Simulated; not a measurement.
# Ti2O: a line through a two-coordinate scan

How does the energy of Ti2O (P-3m1, No. 164; 3 atoms in the cell) vary with lattice constant a (and b), at lattice constant c = 5.050 Å?

Method: DFT PBE+U, scalar-relativistic, plane waves, PAW.

16 further runs of the same task are left out: 1 for a known fault of the program, 15 set aside as unsound or not needed. Runs told in other sessions of the task aren't counted.

**1. Starting point**

It takes space group P-3m1 (No. 164, trigonal). Conventional cell: a = 2.994 Å, b = 2.994 Å, c = 4.887 Å, α = 90.00°, β = 90.00°, γ = 120.00°. Ti (site symmetry 3m) is surrounded by 3 O at 2.17 Å. Around O (site symmetry -3m) lie 6 Ti at 2.17 Å.

As a file:

```
Ti O
1.0
     2.99382    0.00000    0.00000
    -1.49691    2.59272    0.00000
     0.00000    0.00000    4.88746
Ti O
2 1
Direct
  0.66667 0.33333 0.26884
  0.33333 0.66667 0.73116
  0.00000 0.00000 0.00000
```

It is the result of an earlier relaxation at this level (volume 12.65 Å³/atom; gap on the mesh: none (metal)).

**2. What is varied**

The energy is mapped over the lattice constants a and c of the conventional cell.

- lattice constant a (and b): 7 values from 2.784 to 3.203 Å
- lattice constant c: 7 values from 4.643 to 5.132 Å

Nothing else is relaxed (fractional coordinates fixed). Energies count from the relaxed crystal. Points are written as (first, second).

**3. The run at (2.784 Å, 5.050 Å)**

input.yaml reads:

```yaml
crystal:
  lattice:
    - [2.7843, 0.0, 0.0]
    - [-1.39215, 2.4112745318, 0.0]
    - [0.0, 0.0, 5.0504]
  atoms:
    - { symbol: Ti, position: [0.6666666667, 0.3333333333, 0.2688408498] }
    - { symbol: Ti, position: [0.3333333333, 0.6666666667, 0.7311591502] }
    - { symbol: O, position: [0.0, 0.0, 0.0] }
basis:
  ecutwfc: 520.0
kpoints:
  mp_grid: { grid: [15, 15, 8] }
hamiltonian:
  xc: pbe
  pseudopotentials: { kind: paw, paw: { folder: soft_1 } }
  hubbard: { sites: [{ species: Ti, l: d, u_eff: 4.0 }] }
scf:
  occupations: { method: gaussian, width: 0.15 }
output:
  forces: true
  stress: true
  eigenvalues: true
```

Run with:

```console
$ dft run input.yaml --threads 2 --pin off --max-ram 4096MiB --backend cpu --events-out ev --progress --plain --runs-dir out
```

Log, shortened:

```text
Warning: RAYON_NUM_THREADS=2 ignored (pool sized by the plan → 2); use --threads N
Ti: projections on atomic orbitals take those of the free atom [Ne] 3s2 3p6 3d2 4s2, of charge +0.00 (hamiltonian.pseudopotentials.projection_atoms); the dataset's partial waves leave at most 4.5e-7 of an orbital's norm unspanned inside its sphere
O: projections on atomic orbitals take those of the free atom [He] 2s2 2p4, of charge +0.00 (hamiltonian.pseudopotentials.projection_atoms); the dataset's partial waves leave at most 1.9e-8 of an orbital's norm unspanned inside its sphere
[...]
Pseudopotentials: kind: paw
Pseudopotential: Ti, paw, valence charge 12, recommended cutoff 420 eV (normal), <dir>
Pseudopotential: O, paw, valence charge 6, recommended cutoff 420 eV (normal), <dir>
Functional definition: PBE
[...]
Crystal: 3 atoms, lattice volume = 33.907 Å³
Basis set: ecut = 520 eV, 907 PW (Γ), exchange–correlation on 48×48×80 points (8 copies of the dense FFT grid, shifted against one another)
Bands: 19, of which v1, the nominal top of the filled ones, is band 15 counted from 1 (14 counted from 0)
Symmetry: 12 space group operations
Space group: P-3m1 (ITA 164), of the structure as read, at distance tolerance 3.2e-5 Å
k-points: 192 of 1800
[...]
SCF iter   1: F=—  HF=-5564.409778 eV  |F-HF|=—  |Δ(HF+E_count)|=         —  Δρ=1.45e-1  dr2=1.75e1  ethr=3.10e-3  ⟨swp⟩=3.8  Hψ=13946  notcnv=0
[...]
SCF iter  10: F=-5561.189554 eV  HF=-5561.189554 eV  |F-HF|=4.16e-8  |Δ(HF+E_count)|=   1.56e-7  Δρ=1.46e-5  dr2=6.46e-8  ethr=3.33e-10  ⟨swp⟩=3.8  Hψ=16838  notcnv=0
[...]
SCF converged after 10 iterations
Free energy (F): -5561.189554 eV
[...]
E sigma→0 (E₀):  -5561.180132 eV
Entropy (-TS):   -0.018845 eV (-6.282 meV/atom)
Fermi energy:    16.981355 eV
[...]
--- Forces (eV/Å), atoms counted from 1 ---
  atom   1  Ti     0.00000000     0.00000000     0.65626144
  atom   2  Ti    -0.00000000     0.00000000    -0.65626144
  atom   3  O      0.00000000    -0.00000000     0.00000000
[...]
--- Stress (GPa, compression-positive) ---
       33.391544       0.000000       0.000000
       -0.000000      33.391544       0.000000
        0.000000       0.000000       7.860913
  P = ⅓ Tr σ = 24.8813 GPa (248.813 kbar)
--- Band table (eV; the first three rows and the last of 192) ---
  k-point 0: bands = ["-40.8784", "-40.7536", "-17.6014", "-16.8662", "-16.6682", "-16.6682", "-16.6127", "-16.6127", "-4.6377", "8.7827", "11.2554", "11.2554", "12.4599", "16.3734", "16.5829", "17.6482", "17.6482", "18.2727", "18.2727"]
[...]
Occupation matrices written to <dir>
```

It took 15 s on 2 threads of Arm Neoverse N1, shared host; peak memory 0.53 GiB.

Energy on the map's scale: 159 meV/atom.

**4. Point (2.854 Å, 5.050 Å)**

input.yaml: that of step 3 with these lines changed.

```diff
@@ -2,4 +2,4 @@
   lattice:
-    - [2.7843, 0.0, 0.0]
-    - [-1.39215, 2.4112745318, 0.0]
+    - [2.8541, 0.0, 0.0]
+    - [-1.42705, 2.4717231049, 0.0]
     - [0.0, 0.0, 5.0504]
```

Run with:

```console
$ dft run input.yaml --threads 2 --pin off --max-ram 4096MiB --backend cpu --events-out ev --progress --plain --runs-dir out
```

Log, shortened:

```text
Warning: RAYON_NUM_THREADS=2 ignored (pool sized by the plan → 2); use --threads N
Ti: projections on atomic orbitals take those of the free atom [Ne] 3s2 3p6 3d2 4s2, of charge +0.00 (hamiltonian.pseudopotentials.projection_atoms); the dataset's partial waves leave at most 4.5e-7 of an orbital's norm unspanned inside its sphere
O: projections on atomic orbitals take those of the free atom [He] 2s2 2p4, of charge +0.00 (hamiltonian.pseudopotentials.projection_atoms); the dataset's partial waves leave at most 1.9e-8 of an orbital's norm unspanned inside its sphere
[...]
[... 4 set-up lines as earlier in the session ...]
[...]
Crystal: 3 atoms, lattice volume = 35.628 Å³
[...]
SCF converged after 10 iterations
Free energy (F): -5561.467502 eV
[...]
E sigma→0 (E₀):  -5561.458318 eV
Entropy (-TS):   -0.018367 eV (-6.122 meV/atom)
Fermi energy:    16.122348 eV
[...]
--- Forces (eV/Å), atoms counted from 1 ---
  atom   1  Ti     0.00000000     0.00000000     0.43849723
  atom   2  Ti     0.00000000    -0.00000000    -0.43849723
  atom   3  O      0.00000000     0.00000000     0.00000000
[...]
--- Stress (GPa, compression-positive) ---
       18.855728       0.000000      -0.000000
        0.000000      18.855728      -0.000000
       -0.000000      -0.000000       0.200727
  P = ⅓ Tr σ = 12.6374 GPa (126.374 kbar)
--- Band table (eV; the first three rows and the last of 192) ---
  k-point 0: bands = ["-41.8672", "-41.7568", "-18.5021", "-17.8561", "-17.7482", "-17.7482", "-17.6926", "-17.6926", "-5.2949", "8.1222", "10.4101", "10.4101", "11.6083", "15.5503", "15.8110", "16.7457", "16.7457", "17.3288", "17.3288"]
[...]
Occupation matrices written to <dir>
```

Run time: 15 s. Hardware: 2 threads of Arm Neoverse N1, shared host; peak memory 0.55 GiB.

On the map this point reads 66 meV/atom.

**5. The run at (2.924 Å, 5.050 Å)**

input.yaml: that of step 4 with these lines changed.

```diff
@@ -2,4 +2,4 @@
   lattice:
-    - [2.8541, 0.0, 0.0]
-    - [-1.42705, 2.4717231049, 0.0]
+    - [2.924, 0.0, 0.0]
+    - [-1.462, 2.5322582807, 0.0]
     - [0.0, 0.0, 5.0504]
```

Run with:

```console
$ dft run input.yaml --threads 2 --pin off --max-ram 4096MiB --backend cpu --events-out ev --progress --plain --runs-dir out
```

Log, shortened:

```text
[...]
SCF converged after 11 iterations
Free energy (F): -5561.606851 eV
[...]
E sigma→0 (E₀):  -5561.597733 eV
Entropy (-TS):   -0.018237 eV (-6.079 meV/atom)
Fermi energy:    15.313720 eV
[...]
--- Forces (eV/Å), atoms counted from 1 ---
  atom   1  Ti     0.00000000    -0.00000000     0.24098419
  atom   2  Ti     0.00000000     0.00000000    -0.24098419
  atom   3  O      0.00000000     0.00000000     0.00000000
[...]
--- Stress (GPa, compression-positive) ---
        6.877682       0.000000      -0.000000
        0.000000       6.877682       0.000000
        0.000000       0.000000      -5.394169
  P = ⅓ Tr σ = 2.7871 GPa (27.871 kbar)
--- Band table (eV; the first three rows and the last of 192) ---
  k-point 0: bands = ["-42.8025", "-42.7049", "-19.3564", "-18.7876", "-18.7572", "-18.7572", "-18.7018", "-18.7018", "-5.8846", "7.5327", "9.6480", "9.6480", "10.8134", "14.7648", "15.0651", "15.8973", "15.8973", "16.4392", "16.4392"]
[...]
Occupation matrices written to <dir>
```

Run time: 16 s. Hardware: 2 threads of Arm Neoverse N1, shared host; peak memory 0.56 GiB.

Energy on the map's scale: 20 meV/atom.

**6. A further run, with the input changed**

input.yaml: that of step 5 with these lines changed.

```diff
@@ -12,3 +12,3 @@
 kpoints:
-  mp_grid: { grid: [15, 15, 8] }
+  mp_grid: { grid: [0, 15, 8] }
 hamiltonian:
@@ -19,5 +19,6 @@
   occupations: { method: gaussian, width: 0.15 }
+  max_iter: 50
 output:
   forces: true
+  eigenvalues: true
   stress: true
-  eigenvalues: true
```

Run with:

```console
$ dft run input.yaml --threads 2 --pin off --max-ram 4096MiB --backend cpu --events-out ev --progress --plain --runs-dir out
```

Log:

```text
Error: invalid value for `kpoints.mp_grid.grid`: each dimension must be in 1..=255
```

It took 0.11 s on 2 threads of Arm Neoverse N1, shared host; peak memory 0.064 GiB.

**7. Why it ended so**

Nothing was computed: the input was turned down at the start. Its message: «invalid value for `kpoints.mp_grid.grid`: each dimension must be in 1..=255»

Look at the input: kpoints.mp_grid.grid is [0, 15, 8]. No mesh follows from the k-point block as it stands.

What to do: set kpoints.mp_grid.grid to [15, 15, 8].

**8. The run at (2.994 Å, 5.050 Å)**

input.yaml: that of step 5 with these lines changed.

```diff
@@ -2,4 +2,4 @@
   lattice:
-    - [2.924, 0.0, 0.0]
-    - [-1.462, 2.5322582807, 0.0]
+    - [2.9938187652, 0.0, 0.0]
+    - [-1.4969093826, 2.592723105, 0.0]
     - [0.0, 0.0, 5.0504]
```

Run with:

```console
$ dft run input.yaml --threads 2 --pin off --max-ram 4096MiB --backend cpu --events-out ev --progress --plain --runs-dir out
```

Log, shortened:

```text
Warning: RAYON_NUM_THREADS=2 ignored (pool sized by the plan → 2); use --threads N
Ti: projections on atomic orbitals take those of the free atom [Ne] 3s2 3p6 3d2 4s2, of charge +0.00 (hamiltonian.pseudopotentials.projection_atoms); the dataset's partial waves leave at most 4.5e-7 of an orbital's norm unspanned inside its sphere
O: projections on atomic orbitals take those of the free atom [He] 2s2 2p4, of charge +0.00 (hamiltonian.pseudopotentials.projection_atoms); the dataset's partial waves leave at most 1.9e-8 of an orbital's norm unspanned inside its sphere
[...]
[... 4 set-up lines as earlier in the session ...]
[...]
Crystal: 3 atoms, lattice volume = 39.202 Å³
[...]
SCF converged after 11 iterations
Free energy (F): -5561.627631 eV
[...]
E sigma→0 (E₀):  -5561.618531 eV
Entropy (-TS):   -0.018199 eV (-6.066 meV/atom)
Fermi energy:    14.551208 eV
[...]
--- Forces (eV/Å), atoms counted from 1 ---
  atom   1  Ti     0.00000000     0.00000000     0.06202273
  atom   2  Ti     0.00000000    -0.00000000    -0.06202273
  atom   3  O      0.00000000    -0.00000000     0.00000000
[...]
--- Stress (GPa, compression-positive) ---
       -2.802726       0.000000       0.000000
        0.000000      -2.802726      -0.000000
        0.000000      -0.000000      -9.453682
  P = ⅓ Tr σ = -5.0197 GPa (-50.197 kbar)
--- Band table (eV; the first three rows and the last of 192) ---
  k-point 0: bands = ["-43.6844", "-43.5981", "-20.1628", "-19.6996", "-19.6996", "-19.6606", "-19.6448", "-19.6448", "-6.4147", "7.0049", "8.9605", "8.9605", "10.0719", "14.0151", "14.3456", "15.1008", "15.1008", "15.6033", "15.6033"]
[...]
Occupation matrices written to <dir>
```

Wall time 16 s (2 threads of Arm Neoverse N1, shared host); peak memory 0.57 GiB.

On the map this point reads 13 meV/atom.

**9. Grid point (3.064 Å, 5.050 Å)**

input.yaml: that of step 8 with these lines changed.

```diff
@@ -2,4 +2,4 @@
   lattice:
-    - [2.9938187652, 0.0, 0.0]
-    - [-1.4969093826, 2.592723105, 0.0]
+    - [3.0637, 0.0, 0.0]
+    - [-1.53185, 2.6532420296, 0.0]
     - [0.0, 0.0, 5.0504]
```

Run with:

```console
$ dft run input.yaml --threads 2 --pin off --max-ram 4096MiB --backend cpu --events-out ev --progress --plain --runs-dir out
```

Log, shortened:

```text
[...]
SCF converged after 11 iterations
Free energy (F): -5561.548646 eV
[...]
E sigma→0 (E₀):  -5561.539589 eV
Entropy (-TS):   -0.018113 eV (-6.038 meV/atom)
Fermi energy:    13.826801 eV
[...]
--- Forces (eV/Å), atoms counted from 1 ---
  atom   1  Ti    -0.00000000    -0.00000000    -0.10063951
  atom   2  Ti     0.00000000     0.00000000     0.10063951
  atom   3  O      0.00000000    -0.00000000     0.00000000
[...]
--- Stress (GPa, compression-positive) ---
      -10.538749       0.000000       0.000000
        0.000000     -10.538749      -0.000000
       -0.000000      -0.000000     -12.325871
  P = ⅓ Tr σ = -11.1345 GPa (-111.345 kbar)
--- Band table (eV; the first three rows and the last of 192) ---
  k-point 0: bands = ["-44.5170", "-44.4408", "-20.9238", "-20.5834", "-20.5834", "-20.5294", "-20.5294", "-20.4795", "-6.8939", "6.5290", "8.3376", "8.3376", "9.3775", "13.2961", "13.6494", "14.3510", "14.3510", "14.8159", "14.8159"]
[...]
Occupation matrices written to <dir>
```

Run time: 16 s. Hardware: 2 threads of Arm Neoverse N1, shared host; peak memory 0.58 GiB.

Energy on the map's scale: 39 meV/atom.

**10. Variant: symmetry.detect false, ecutwfc 300 eV, occupations.method cold, occupations.width 0.025**

input.yaml: that of step 9 with these lines changed.

```diff
@@ -9,4 +9,5 @@
     - { symbol: O, position: [0.0, 0.0, 0.0] }
+  symmetry: { detect: false }
 basis:
-  ecutwfc: 520.0
+  ecutwfc: "300 eV"
 kpoints:
@@ -18,6 +19,6 @@
 scf:
-  occupations: { method: gaussian, width: 0.15 }
+  occupations: { method: cold, width: 0.025 }
 output:
   forces: true
+  eigenvalues: true
   stress: true
-  eigenvalues: true
```

Run with:

```console
$ dft run input.yaml --threads 2 --pin off --max-ram 4096MiB --backend cpu --events-out ev --progress --plain --runs-dir out
```

Log, shortened:

```text
Warning: basis.ecutwfc = 300 eV is below the records' recommended 420 eV, and the density's cutoff is lower with it unless basis.ecutrho_ratio is high enough to keep the records' density cutoff: compare with a run at a higher cutoff
Warning: RAYON_NUM_THREADS=2 ignored (pool sized by the plan → 2); use --threads N
Ti: projections on atomic orbitals take those of the free atom [Ne] 3s2 3p6 3d2 4s2, of charge +0.00 (hamiltonian.pseudopotentials.projection_atoms); the dataset's partial waves leave at most 4.5e-7 of an orbital's norm unspanned inside its sphere
O: projections on atomic orbitals take those of the free atom [He] 2s2 2p4, of charge +0.00 (hamiltonian.pseudopotentials.projection_atoms); the dataset's partial waves leave at most 1.9e-8 of an orbital's norm unspanned inside its sphere
[...]
[... 4 set-up lines as earlier in the session ...]
[...]
SCF converged after 12 iterations
Stability not checked: this state was not tested for a lower state beside it, because cold or Methfessel-Paxton smearing, or corrected tetrahedra, fill the levels in a way that the test cannot read (fill_not_monotonic; see scf.lower_state_search)
Free energy (F): -5561.102598 eV
[...]
E sigma→0 (E₀):  -5561.102505 eV
Entropy (-TS):   -0.000277 eV (-0.092 meV/atom)
Fermi energy:    13.831296 eV
[...]
--- Forces (eV/Å), atoms counted from 1 ---
  atom   1  Ti    -0.00000016    -0.00000005    -0.10189035
  atom   2  Ti     0.00000023    -0.00000026     0.10193167
  atom   3  O     -0.00000009     0.00000028     0.00017715
[...]
--- Stress (GPa, compression-positive) ---
      -10.163303       0.000001      -0.000001
        0.000001     -10.163299       0.000002
       -0.000001       0.000002     -12.601420
  P = ⅓ Tr σ = -10.9760 GPa (-109.760 kbar)
--- Band table (eV; the first three rows and the last of 901) ---
  k-point 0: bands = ["-44.5641", "-44.4879", "-20.9659", "-20.6232", "-20.6232", "-20.5708", "-20.5708", "-20.5235", "-6.9645", "6.5211", "8.3378", "8.3378", "9.3697", "13.2848", "13.6473", "14.3428", "14.3428", "14.8172", "14.8172"]
[...]
Occupation matrices written to <dir>
```

Run time: 69 s. Hardware: 2 threads of Arm Neoverse N1, shared host; peak memory 0.86 GiB.

```csv
run,ending,energy change,pressure (GPa),gap (eV),force (eV/Å),cycles,time
step 9,converged,0,-11.1,0.00,0.10,11,16 s
variant,converged,+145.7 meV/atom (σ→0),-11.0,0.00,0.10,12,69 s
```

Changing the use of symmetry, cutoff and smearing moves the energy by +145.7 meV/atom (σ→0 values). More than one kind of setting changed, and this run alone doesn't tell their shares apart. The log warns that the cutoff is under what these potentials recommend, so the shift holds truncation error. Cost: 12 SCF cycles against 11, 69 s against 16 s. These settings are too coarse to quote as the system's properties.

**11. Point (3.134 Å, 5.050 Å)**

input.yaml: that of step 9 with these lines changed.

```diff
@@ -2,4 +2,4 @@
   lattice:
-    - [3.0637, 0.0, 0.0]
-    - [-1.53185, 2.6532420296, 0.0]
+    - [3.1335, 0.0, 0.0]
+    - [-1.56675, 2.7136906028, 0.0]
     - [0.0, 0.0, 5.0504]
```

Run with:

```console
$ dft run input.yaml --threads 2 --pin off --max-ram 4096MiB --backend cpu --events-out ev --progress --plain --runs-dir out
```

Log, shortened:

```text
Warning: RAYON_NUM_THREADS=2 ignored (pool sized by the plan → 2); use --threads N
Ti: projections on atomic orbitals take those of the free atom [Ne] 3s2 3p6 3d2 4s2, of charge +0.00 (hamiltonian.pseudopotentials.projection_atoms); the dataset's partial waves leave at most 4.5e-7 of an orbital's norm unspanned inside its sphere
O: projections on atomic orbitals take those of the free atom [He] 2s2 2p4, of charge +0.00 (hamiltonian.pseudopotentials.projection_atoms); the dataset's partial waves leave at most 1.9e-8 of an orbital's norm unspanned inside its sphere
[...]
[... 4 set-up lines as earlier in the session ...]
[...]
Crystal: 3 atoms, lattice volume = 42.945 Å³
[...]
SCF converged after 11 iterations
Free energy (F): -5561.386681 eV
[...]
E sigma→0 (E₀):  -5561.377604 eV
Entropy (-TS):   -0.018155 eV (-6.052 meV/atom)
Fermi energy:    13.137299 eV
[...]
--- Forces (eV/Å), atoms counted from 1 ---
  atom   1  Ti    -0.00000000    -0.00000000    -0.25259803
  atom   2  Ti     0.00000000     0.00000000     0.25259803
  atom   3  O     -0.00000000    -0.00000000     0.00000000
[...]
--- Stress (GPa, compression-positive) ---
      -16.617663       0.000000      -0.000000
        0.000000     -16.617663       0.000000
       -0.000000      -0.000000     -14.244990
  P = ⅓ Tr σ = -15.8268 GPa (-158.268 kbar)
--- Band table (eV; the first three rows and the last of 192) ---
  k-point 0: bands = ["-45.3008", "-45.2335", "-21.6382", "-21.4121", "-21.4121", "-21.3591", "-21.3591", "-21.2441", "-7.3274", "6.0983", "7.7736", "7.7736", "8.7270", "12.6052", "12.9752", "13.6462", "13.6462", "14.0763", "14.0763"]
[...]
Occupation matrices written to <dir>
```

Run time: 18 s. Hardware: 2 threads of Arm Neoverse N1, shared host; peak memory 0.6 GiB.

That is 93 meV/atom from the zero.

**12. The run at (3.203 Å, 5.050 Å)**

input.yaml: that of step 11 with these lines changed.

```diff
@@ -2,4 +2,4 @@
   lattice:
-    - [3.1335, 0.0, 0.0]
-    - [-1.56675, 2.7136906028, 0.0]
+    - [3.2034, 0.0, 0.0]
+    - [-1.6017, 2.7742257785, 0.0]
     - [0.0, 0.0, 5.0504]
```

Run with:

```console
$ dft run input.yaml --threads 2 --pin off --max-ram 4096MiB --backend cpu --events-out ev --progress --plain --runs-dir out
```

Log, shortened:

```text
[...]
SCF converged after 11 iterations
Free energy (F): -5561.156001 eV
[...]
E sigma→0 (E₀):  -5561.146703 eV
Entropy (-TS):   -0.018595 eV (-6.198 meV/atom)
Fermi energy:    12.477789 eV
[...]
--- Forces (eV/Å), atoms counted from 1 ---
  atom   1  Ti     0.00000000    -0.00000000    -0.40639197
  atom   2  Ti    -0.00000000     0.00000000     0.40639197
  atom   3  O     -0.00000000    -0.00000000     0.00000000
[...]
--- Stress (GPa, compression-positive) ---
      -21.302373       0.000000       0.000000
        0.000000     -21.302373      -0.000000
        0.000000      -0.000000     -15.382986
  P = ⅓ Tr σ = -19.3292 GPa (-193.292 kbar)
--- Band table (eV; the first three rows and the last of 192) ---
  k-point 0: bands = ["-46.0390", "-45.9797", "-22.3058", "-22.1920", "-22.1920", "-22.1403", "-22.1403", "-21.9555", "-7.7207", "5.7049", "7.2620", "7.2620", "8.1144", "11.9349", "12.3160", "12.9830", "12.9830", "13.3813", "13.3813"]
[...]
Occupation matrices written to <dir>
```

Run time: 18 s. Hardware: 2 threads of Arm Neoverse N1, shared host; peak memory 0.61 GiB.

That is 170 meV/atom from the zero.

**13. Results**

```
lattice constant a (and b) (Å)  step  energy (meV/atom)  slope (meV/atom per Å)  pressure (GPa)  largest force on an atom (eV/Å)
                         2.784     3                159                   −1692            24.9                             0.66
                         2.854     4                 66                    −979            12.6                             0.44
                         2.924     5                 20                    −366             2.8                             0.24
                         2.994     8                 13                     153            −5.0                             0.06
                         3.064     9                 39                     588           −11.1                             0.10
                         3.134    11                 93                     948           −15.8                             0.25
                         3.203    12                170                    1242           −19.3                             0.41
```

Energies count from the relaxed crystal. Slopes come from the forces (and the stress, where the cell changes), not from differences of energies.

```csv
run,outcome
"step 6, run with mp_grid.grid [0, 15, 8] (against step 5)",refused
"step 10, run with symmetry.detect false, ecutwfc 300 eV, occupations.method cold, occupations.width 0.025 (against step 9)",+145.7 meV/atom
```

What this shows: The lowest point computed on the line is at 2.994 Å, 13 meV/atom from the zero. Energies and slopes round the minimum, fitted together, put the minimum at 2.9718 Å, with a curvature of about 7200 meV/atom per Å². The highest point computed, at 3.203 Å, lies 157 meV/atom above the lowest. This is one cut through a surface in two coordinates; the map's lowest point lies off it. The final runs have no spin polarisation, so a magnetic state may lie lower.
